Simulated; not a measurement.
Rough cost of magnetic runs on MnAu (P4/mmm), 2 threads of Arm Neoverse V1, on a shared host.

```xyz
2
Lattice="3.1887 0.0000 0.0000 0.0000 3.1887 0.0000 0.0000 0.0000 3.3099" Properties=species:S:1:pos:R:3 pbc="T T T"
Mn    1.5944    1.5944    1.6549
Au    0.0000    0.0000    0.0000
```

```
                                               run  functional, mesh  k points solved  bands  iterations  wall time (s)  peak memory (GiB)
     PAW: spin–orbit coupling, moments along [001]        PBE, 9×9×9               75     42          15             27               0.53
PAW: collinear moments without spin–orbit coupling        PBE, 9×9×9               75     23          14            5.5               0.37
     PAW: spin–orbit coupling, moments along [110]        PBE, 9×9×9              125     42          15             47               0.62
     PAW: spin–orbit coupling, moments along [100]        PBE, 9×9×9              125     42          15             45               0.62
           AE-PAW: anisotropy by the force theorem        PBE, 9×9×9               75     23          13             91                1.2
              PAW: anisotropy by the force theorem        PBE, 9×9×9               75     23          14             61               0.57
```
